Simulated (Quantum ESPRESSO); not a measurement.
**TePb (Fm-3m): modes at Γ and the response to a field**

Aim: the zone-centre modes of TePb (Fm-3m).

Calculated with Quantum ESPRESSO 7.5; DFT LDA, scalar-relativistic, plane waves, JTH PAW pseudopotentials.

**What experiment says.**

For PbTe, rocksalt (melt-grown single-crystal fragment, about 42 um across, 125 K), “Correlated local dipoles in PbTe” (2017, arxiv:1709.02863) gives, by single-crystal x-ray diffraction: lattice constant a (cubic lattice constant a at 125 K) 6.4397 ± 0.0001 Å.

“Lattice Properties of PbX (X = S, Se, Te): Experimental Studies and ab initio Calculations Including Spin-Orbit Effects” (2008, arxiv:0808.3152) quotes from earlier work for PbTe, rock salt (bulk crystal, 300 K): infrared mode (TO at Gamma) 32 cm⁻¹ [soft, strongly temperature-dependent mode (18 cm-1 at 5 K); room-temperature value not …].

### 1. The starting structure

Symmetry: Fm-3m, No. 225, cubic system. Conventional cell: a = 6.462 Å, b = 6.462 Å, c = 6.462 Å, α = 90.00°, β = 90.00°, γ = 90.00°. Te has 6 Pb at 3.23 Å nearest. Nearest to Pb lie 6 Te at 3.23 Å. Farther neighbours and most contacts between anions are not listed.

### 2. A probe with smearing

A cheap run with smearing and empty bands tells whether the crystal has a gap, which decides between fixed occupations and smearing later on.

Input file probe.in:

```
&control
   calculation = 'scf'
   prefix = 'x'
   outdir = './tmp'
   pseudo_dir = './pseudo'
   tprnfor = .true.
   tstress = .true.
   verbosity = 'high'
/
&system
   ibrav = 0
   nat = 2
   ntyp = 2
   ecutwfc = 50.0
   ecutrho = 400.0
   occupations = 'smearing'
   smearing = 'gaussian'
   degauss = 0.01
/
&electrons
   conv_thr = 1.0d-07
   mixing_beta = 0.7
   electron_maxstep = 100
/
ATOMIC_SPECIES
 Te    127.6000  Te.upf
 Pb    207.2000  Pb.upf
CELL_PARAMETERS angstrom
    -3.231000000    0.000000000    3.231000000
     0.000000000    3.231000000    3.231000000
    -3.231000000    3.231000000    0.000000000
ATOMIC_POSITIONS crystal
 Te     0.500000000   0.500000000   0.500000000
 Pb     0.000000000   0.000000000   0.000000000
K_POINTS automatic
 6 6 6 0 0 0
```

The run is started by

```console
$ OMP_NUM_THREADS=1 mpirun -n 4 pw.x -nk 4 -in probe.in > probe.out
```

What it wrote:

```text
[banners, grids, parts of the stress and lines that vanish by symmetry left out]
Program PWSCF v.7.5
     file Te.upf: wavefunction(s)  0S 0P renormalized
     file Pb.upf: wavefunction(s)  0S 6P 0P 5D 0D renormalized
[...]
kinetic-energy cutoff     =      50.0000  Ry
     charge density cutoff     =     400.0000  Ry
     scf convergence threshold =      1.0E-07
[...]
Exchange-correlation= SLA PW NOGX NOGC
                           (   1   4   0   0   0   0   0)
[...]
48 Sym. Ops., with inversion, found
[...]
(     0          1          0      )
                  (     0          0          1      )
[...]
(  0.0000000  1.0000000  0.0000000 )
                  ( -0.0000000 -0.0000000  1.0000000 )
[...]
(     1          0         -1      )
                  (     0          0         -1      )
[...]
( -0.0000000 -1.0000000 -0.0000000 )
[...]
(     0          1         -1      )
                  (     0          1          0      )
[...]
( -1.0000000  0.0000000  0.0000000 )
                  (  0.0000000  1.0000000 -0.0000000 )
[...]
number of k points=    16  Gaussian smearing, width (Ry)=  0.0100
[...]
End of self-consistent calculation
[...]
the Fermi energy is     7.0648 ev
!    total energy              =   -1199.55444706 Ry
[...]
convergence has been achieved in   7 iterations
[...]
atom    1 type  1   force =    -0.00000000   -0.00000000    0.00000000
     atom    2 type  2   force =     0.00000000    0.00000000   -0.00000000
[...]
Total force =     0.000000     Total SCF correction =     0.000000
[...]
total   stress  (Ry/bohr**3)                   (kbar)     P=      -18.59
[...]
XML data file, charge density, pseudopotentials, collected wavefunctions

   JOB DONE.
```

Run time: 5.7 s. Hardware: 4 MPI ranks of Arm Neoverse V1, shared host; 22 s of CPU time.

Numbers from this step:

| Property | Result |
| --- | --- |
| volume per atom | 33.73 Å³ |
| pressure | -1.859 GPa |
| gap on the k-mesh | 0.6299 eV |

A gap of 0.63 eV opens on this mesh, so the crystal is taken as an insulator; the start stands at -1.9 GPa.

### 3. Relaxing the cell and atoms

The relaxation runs at a cutoff a fifth above that of the response, since stress converges more slowly with the basis than frequencies do. Forces and stress are brought to rest with tight thresholds.

Input file relax.in:

```
&control
   calculation = 'vc-relax'
   prefix = 'x'
   outdir = './tmp'
   pseudo_dir = './pseudo'
   tprnfor = .true.
   tstress = .true.
   forc_conv_thr = 2.0d-05
   etot_conv_thr = 1.0d-07
   nstep = 40
/
&system
   ibrav = 0
   nat = 2
   ntyp = 2
   ecutwfc = 60
   ecutrho = 480.0
   occupations = 'fixed'
   nbnd = 12
/
&electrons
   conv_thr = 1.0d-11
   mixing_beta = 0.7
   electron_maxstep = 100
/
&ions
/
&cell
   press_conv_thr = 0.2
/
ATOMIC_SPECIES
 Te    127.6000  Te.upf
 Pb    207.2000  Pb.upf
CELL_PARAMETERS angstrom
    -3.231000000    0.000000000    3.231000000
     0.000000000    3.231000000    3.231000000
    -3.231000000    3.231000000    0.000000000
ATOMIC_POSITIONS crystal
 Te     0.500000000   0.500000000   0.500000000
 Pb     0.000000000   0.000000000   0.000000000
K_POINTS automatic
 8 8 8 0 0 0
```

The run is started by

```console
$ OMP_NUM_THREADS=1 mpirun -n 4 pw.x -nk 4 -in relax.in > relax.out
```

What it wrote:

```text
[banners, grids, parts of the stress and lines that vanish by symmetry left out]
[banner, memory and clock lines left out]
Program PWSCF v.7.5

[...]
kinetic-energy cutoff     =      60.0000  Ry
     charge density cutoff     =     480.0000  Ry
     scf convergence threshold =      1.0E-11
[...]
energy convergence thresh.=      1.0E-07
     force convergence thresh. =      2.0E-05
     press convergence thresh. =      2.0E-01
     Exchange-correlation= SLA PW NOGX NOGC
                           (   1   4   0   0   0   0   0)
[...]
48 Sym. Ops., with inversion, found
[...]
number of k points=    29
[...]
End of self-consistent calculation
[...]
highest occupied, lowest unoccupied level (ev):     6.7497    7.3799
!    total energy              =   -1199.55579079 Ry
[...]
convergence has been achieved in  17 iterations
[...]
atom    1 type  1   force =    -0.00000000   -0.00000000   -0.00000000
     atom    2 type  2   force =    -0.00000000   -0.00000000   -0.00000000
     Total force =     0.000000     Total SCF correction =     0.000000
[...]
total   stress  (Ry/bohr**3)                   (kbar)     P=      -17.77
[...]
number of bfgs steps    =   0
[...]
CELL_PARAMETERS (angstrom)
[...]
ATOMIC_POSITIONS (crystal)
Te               0.5000000000        0.5000000000        0.5000000000
Pb               0.0000000000       -0.0000000000        0.0000000000
[...]
New effective cutoffs (rho, wfc):  482.63   60.36
[...]
End of self-consistent calculation
[...]
highest occupied, lowest unoccupied level (ev):     6.8830    7.4941
!    total energy              =   -1199.55623326 Ry
[...]
convergence has been achieved in  17 iterations
[...]
atom    1 type  1   force =    -0.00000000    0.00000000    0.00000000
     atom    2 type  2   force =     0.00000000    0.00000000   -0.00000000
     Total force =     0.000000     Total SCF correction =     0.000000
[...]
total   stress  (Ry/bohr**3)                   (kbar)     P=      -13.90
[...]
number of bfgs steps    =   1
[...]
CELL_PARAMETERS (angstrom)
[...]
ATOMIC_POSITIONS (crystal)
Te               0.5000000000        0.5000000000        0.5000000000
Pb              -0.0000000000       -0.0000000000        0.0000000000
[...]
New effective cutoffs (rho, wfc):  487.04   60.91
[...]
End of self-consistent calculation
[...]
highest occupied, lowest unoccupied level (ev):     7.0869    7.6678
!    total energy              =   -1199.55668445 Ry
[...]
convergence has been achieved in  25 iterations
[...]
atom    1 type  1   force =     0.00000000    0.00000000    0.00000000
     atom    2 type  2   force =     0.00000000    0.00000000   -0.00000000
     Total force =     0.000000     Total SCF correction =     0.000000
[...]
total   stress  (Ry/bohr**3)                   (kbar)     P=       -7.74
[...]
number of bfgs steps    =   2
[...]
CELL_PARAMETERS (angstrom)
[...]
ATOMIC_POSITIONS (crystal)
[...]
New effective cutoffs (rho, wfc):  492.56   61.60
[...]
End of self-consistent calculation
[...]
highest occupied, lowest unoccupied level (ev):     7.3439    7.8859
!    total energy              =   -1199.55687357 Ry
[...]
convergence has been achieved in  17 iterations
[...]
atom    1 type  1   force =     0.00000000    0.00000000   -0.00000000
     atom    2 type  2   force =    -0.00000000   -0.00000000    0.00000000
     Total force =     0.000000     Total SCF correction =     0.000000
[...]
total   stress  (Ry/bohr**3)                   (kbar)     P=        0.40
[...]
number of bfgs steps    =   3
[...]
CELL_PARAMETERS (angstrom)
[...]
ATOMIC_POSITIONS (crystal)
[...]
New effective cutoffs (rho, wfc):  492.29   61.57
[...]
End of self-consistent calculation
[...]
highest occupied, lowest unoccupied level (ev):     7.3312    7.8752
!    total energy              =   -1199.55687403 Ry
[...]
convergence has been achieved in  18 iterations
[...]
atom    1 type  1   force =     0.00000000    0.00000000    0.00000000
     atom    2 type  2   force =     0.00000000    0.00000000    0.00000000
     Total force =     0.000000     Total SCF correction =     0.000000
[...]
total   stress  (Ry/bohr**3)                   (kbar)     P=       -0.02
[...]
number of bfgs steps    =   4
[...]
small trust_radius: resetting bfgs history
[...]
CELL_PARAMETERS (angstrom)
[...]
ATOMIC_POSITIONS (crystal)
[...]
New effective cutoffs (rho, wfc):  492.29   61.57
[...]
End of self-consistent calculation
[...]
highest occupied, lowest unoccupied level (ev):     7.3314    7.8753
!    total energy              =   -1199.55687403 Ry
[...]
convergence has been achieved in   9 iterations
[...]
atom    1 type  1   force =     0.00000000    0.00000000    0.00000000
     atom    2 type  2   force =     0.00000000   -0.00000000    0.00000000
     Total force =     0.000000     Total SCF correction =     0.000000
[...]
total   stress  (Ry/bohr**3)                   (kbar)     P=       -0.01
[...]
bfgs converged in   6 scf cycles and   5 bfgs steps
[...]
End of BFGS Geometry Optimization
     Final enthalpy           =   -1199.5568740317 Ry
     File ./tmp/x.bfgs deleted, as requested
[...]
CELL_PARAMETERS (angstrom)
[...]
ATOMIC_POSITIONS (crystal)
Te               0.5000000000        0.5000000000        0.5000000000
Pb              -0.0000000000       -0.0000000000        0.0000000000
[...]
Final scf calculation at the relaxed structure.
[...]
kinetic-energy cutoff     =      60.0000  Ry
     charge density cutoff     =     480.0000  Ry
     scf convergence threshold =      1.0E-13
[...]
press convergence thresh. =      2.0E-01
     Exchange-correlation= SLA PW NOGX NOGC
                           (   1   4   0   0   0   0   0)
[...]
48 Sym. Ops., with inversion, found
[...]
number of k points=    29
[...]
c_bands:  1 eigenvalues not converged
     c_bands:  1 eigenvalues not converged
[...]
End of self-consistent calculation
[...]
highest occupied, lowest unoccupied level (ev):     7.3314    7.8753
!    total energy              =   -1199.55682664 Ry
[...]
convergence has been achieved in  30 iterations
[...]
atom    1 type  1   force =    -0.00000000    0.00000000   -0.00000000
     atom    2 type  2   force =    -0.00000000    0.00000000    0.00000000
     Total force =     0.000000     Total SCF correction =     0.000000
[...]
total   stress  (Ry/bohr**3)                   (kbar)     P=       -0.35
[...]
XML data file, charge density, pseudopotentials, collected wavefunctions
```

Wall time 2.1 min (4 MPI ranks).

Relaxation path:

```csv
step,energy less that of the first step (eV),largest force (eV/Å),pressure (GPa),volume (Å³)
1,0.0000,0.0000,-1.78,67.46
2,-0.0060,0.0000,-1.39,66.85
3,-0.0122,0.0000,-0.77,65.94
4,-0.0147,0.0000,0.04,64.84
5,-0.0147,0.0000,0.00,64.89
6,-0.0147,0.0000,0.00,64.89
7,-0.0141,0.0000,-0.03,64.89
```

```csv
"conventional cell, symmetrised",before,after,change
a (Å),6.462,6.379,-1.3 %
b (Å),6.462,6.379,-1.3 %
c (Å),6.462,6.379,-1.3 %
volume (Å³/atom),33.73,32.45,-3.8 %
```

The relaxed structure:

```
CELL_PARAMETERS angstrom
-3.18947 0.00000 3.18947
0.00000 3.18947 3.18947
-3.18947 3.18947 0.00000
ATOMIC_POSITIONS crystal
Te 0.50000 0.50000 0.50000
Pb 0.00000 0.00000 0.00000
```

The last row of the table of steps is pw.x's closing run on a basis chosen anew for the final cell, so its energy can jump.

Read from the output:

- volume per atom: 32.45 Å³
- pressure: -0.03500 GPa
- gap on the k-mesh: 0.5439 eV

The volume changes by -3.8 % from the cell with which this run began.

### 4. Self-consistent run for the response

The response is built on this ground state, so it is converged far tighter than an energy would need. With a gap, occupations are fixed, which also allows the response to an electric field.

Input file scf.in:

```
&control
   calculation = 'scf'
   prefix = 'x'
   outdir = './tmp'
   pseudo_dir = './pseudo'
   tprnfor = .true.
   tstress = .true.
/
&system
   ibrav = 0
   nat = 2
   ntyp = 2
   ecutwfc = 50.0
   ecutrho = 400.0
   occupations = 'fixed'
   nbnd = 12
/
&electrons
   conv_thr = 1.0d-12
   mixing_beta = 0.7
   electron_maxstep = 100
/
ATOMIC_SPECIES
 Te    127.6000  Te.upf
 Pb    207.2000  Pb.upf
CELL_PARAMETERS angstrom
    -3.189469838    0.000000000    3.189469838
     0.000000000    3.189469838    3.189469838
    -3.189469838    3.189469838    0.000000000
ATOMIC_POSITIONS crystal
 Te     0.500000000   0.500000000   0.500000000
 Pb     0.000000000   0.000000000   0.000000000
K_POINTS automatic
 8 8 8 0 0 0
```

The run is started by

```console
$ OMP_NUM_THREADS=1 mpirun -n 4 pw.x -nk 4 -in scf.in > scf.out
```

What it wrote:

```text
[banners, grids, parts of the stress and lines that vanish by symmetry left out]
[banner, memory and clock lines left out]
Program PWSCF v.7.5

[...]
kinetic-energy cutoff     =      50.0000  Ry
     charge density cutoff     =     400.0000  Ry
     scf convergence threshold =      1.0E-12
[...]
Exchange-correlation= SLA PW NOGX NOGC
                           (   1   4   0   0   0   0   0)
[...]
48 Sym. Ops., with inversion, found
[...]
number of k points=    29
[...]
End of self-consistent calculation
[...]
highest occupied, lowest unoccupied level (ev):     7.3315    7.8754
!    total energy              =   -1199.55539785 Ry
[...]
convergence has been achieved in  20 iterations
[...]
atom    1 type  1   force =    -0.00000000   -0.00000000   -0.00000000
     atom    2 type  2   force =     0.00000000    0.00000000    0.00000000
     Total force =     0.000000     Total SCF correction =     0.000000
[...]
total   stress  (Ry/bohr**3)                   (kbar)     P=       -1.65
[...]
XML data file, charge density, pseudopotentials, collected wavefunctions
```

Run time: 15 s. Hardware: 4 MPI ranks; 59 s of CPU time.

This step gave:

```
pressure : -0.1650 GPa
```

The cell stands at -0.16 GPa, close enough for phonons.

(Continued in part 2 of 4.)

[Host names and launcher messages were left out of these logs when they were recorded.]

[Logs are printed without paths, hosts, clocks, repeated set-up lines and the standing remarks that a program may print on its own settings, such as how far it seeks lower states.]

[Hosts, paths, dates, database ids (printed as entryN), source tags and the programs' standing remarks are cut or masked in the printed files.]
